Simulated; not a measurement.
A plane-wave DFT run (scalar-relativistic PAW potentials unless the input names others): input and command.

```yaml
crystal:
  lattice:
    - [-0.1038810156, 2.7701604164, 2.7701604164]
    - [2.7701604164, -0.1038810156, 2.7701604164]
    - [2.6662794008, 2.6662794008, 0.0]
  atoms:
    - { symbol: In, position: [0.0, 0.0, 0.0] }
    - { symbol: P, position: [0.5, 0.5, 0.5] }
basis:
  ecutwfc: 420
kpoints:
  mp_grid: { grid: [18, 18, 18] }
hamiltonian:
  xc: pbe
scf:
  occupations: { method: gaussian, width: 0.15 }
  max_iter: 50
output:
  forces: true
  eigenvalues: true
  stress: true
total_charge: -4
```

```bash
dft run input.yaml --threads 1 --pin off --max-ram 2560MiB --backend cpu --events-out ev --progress --plain --runs-dir out
```

Abridged log:
```
Pseudopotentials: kind: paw
Pseudopotential: In, paw, valence charge 13, recommended cutoff 420 eV (normal)
Pseudopotential: P, paw, valence charge 5, recommended cutoff 420 eV (normal)
Functional definition: PBE
Crystal: 2 atoms, lattice volume = 42.455 Å³
Basis set: ecut = 420 eV, 849 PW (Γ), exchange–correlation on 54×54×54 points (8 copies of the dense FFT grid, shifted against one another)
Bands: 15, of which v1, the nominal top of the filled ones, is band 11 counted from 1 (10 counted from 0)
Symmetry: 8 space group operations
Space group: Immm (ITA 71), of the structure as read, at distance tolerance 3.5e-5 Å
k-points: 865 of 5832
Initial density: superposition of atomic densities (neutral atoms scaled as one to the charged cell's electrons: chi_scale 0, normalization atom), corrected by the library's trained network
Initial wavefunctions: pseudopotential atomic-orbital guess
Functional: x = pbe(κ = 0.804, μ = 0.21951497), c = pbe(β = 0.06672455)
SCF iter   1: F=—  HF=-6368.900249 eV  |F-HF|=—  |Δ(HF+E_count)|=         —  Δρ=8.06e-1  dr2=3.23e2  ethr=1.77e-3  ⟨swp⟩=6.6  Hψ=89213  notcnv=0
SCF iter   2: F=—  HF=-6339.000360 eV  |F-HF|=—  |Δ(HF+E_count)|=    2.99e1  Δρ=4.84e-1  dr2=1.22e2  ethr=1.77e-3  ⟨swp⟩=4.4  Hψ=46181  notcnv=0  defer=43
SCF iter   3: F=—  HF=-6315.659922 eV  |F-HF|=—  |Δ(HF+E_count)|=    2.33e1  Δρ=1.80e-1  dr2=2.37e1  ethr=1.77e-3  ⟨swp⟩=4.5  Hψ=55169  notcnv=0  defer=11
SCF iter   4: F=—  HF=-6310.792632 eV  |F-HF|=—  |Δ(HF+E_count)|=    4.87e0  Δρ=1.24e-1  dr2=1.04e1  ethr=1.77e-3  ⟨swp⟩=3.7  Hψ=37126  notcnv=0  defer=14
SCF iter   5: F=—  HF=-6307.563079 eV  |F-HF|=—  |Δ(HF+E_count)|=    3.23e0  Δρ=5.47e-2  dr2=1.77e0  ethr=1.77e-3  ⟨swp⟩=4.1  Hψ=38789  notcnv=0  defer=18
SCF iter   6: F=—  HF=-6306.950916 eV  |F-HF|=—  |Δ(HF+E_count)|=   6.12e-1  Δρ=1.65e-2  dr2=1.38e-1  ethr=1.77e-3  ⟨swp⟩=3.4  Hψ=29878  notcnv=0  defer=22
SCF iter   7: F=—  HF=-6306.898731 eV  |F-HF|=—  |Δ(HF+E_count)|=   5.22e-2  Δρ=1.69e-3  dr2=2.00e-3  ethr=6.29e-4  ⟨swp⟩=2.1  Hψ=29902  notcnv=0  defer=19
SCF iter   8: F=—  HF=-6306.897918 eV  |F-HF|=—  |Δ(HF+E_count)|=   8.12e-4  Δρ=1.76e-4  dr2=1.12e-5  ethr=9.11e-6  ⟨swp⟩=2.0  Hψ=22869  notcnv=0  defer=19
SCF iter   9: F=—  HF=-6306.897916 eV  |F-HF|=—  |Δ(HF+E_count)|=   2.33e-6  Δρ=7.47e-5  dr2=1.86e-6  ethr=5.09e-8  ⟨swp⟩=2.2  Hψ=22807  notcnv=0  defer=19
SCF iter  10: F=—  HF=-6306.897915 eV  |F-HF|=—  |Δ(HF+E_count)|=   5.98e-7  Δρ=2.24e-5  dr2=1.98e-7  ethr=8.44e-9  ⟨swp⟩=2.0  Hψ=18951  notcnv=0  defer=19
SCF iter  11: F=-6306.897915 eV  HF=-6306.897915 eV  |F-HF|=1.27e-10  |Δ(HF+E_count)|=   7.30e-8  Δρ=7.88e-7  dr2=2.32e-10  ethr=4.55e-10  ⟨swp⟩=8.6  Hψ=84617  notcnv=0
SCF 1 converged in 11 iterations: F = -6306.897915 eV  dr2 = 2.32e-10
SCF converged after 11 iterations
Free energy (F): -6306.897915 eV
Harris-Foulkes:  -6306.897915 eV  (|F-HF|=1.27e-10)
Internal energy: -6306.883537 eV  (E = F + TS)
E sigma→0 (E₀):  -6306.890726 eV
Entropy (-TS):   -0.014379 eV (-7.189 meV/atom)
Fermi energy:    13.096098 eV
--- Forces (eV/Å), atoms counted from 1 ---
  atom   1  In     0.00000000     0.00000000     0.00000000
  atom   2  P      0.00000000     0.00000000     0.00000000
--- Stress (GPa, compression-positive) ---
        3.844311      -0.835432       0.000000
       -0.835432       3.844311       0.000000
        0.000000       0.000000       4.266318
  P = ⅓ Tr σ = 3.9850 GPa (39.850 kbar)
```

**Question.** What is wrong with this input?

**Answer.** The fault is a net charge on a solid that should be neutral, 4 electrons a cell too many, offset by a uniform background, so that energy and pressure hang on that convention (total_charge: not typed → -4, the first being the value of the sound run). Setting it back cures it. The run converged all the same, with a total energy on another zero, pressure 3.98 GPa (with the neutralising background of the charged cell), largest force 0.000 eV/Å, no gap on the mesh, so convergence alone doesn't show that an input is right. A reference run from the same start on usual settings converged with pressure 0.12 GPa, largest force 0.000 eV/Å, no gap on the mesh.

The run took 55 s on 1 thread of Arm Neoverse V1, with other jobs on the host, peak memory 0.69 GiB.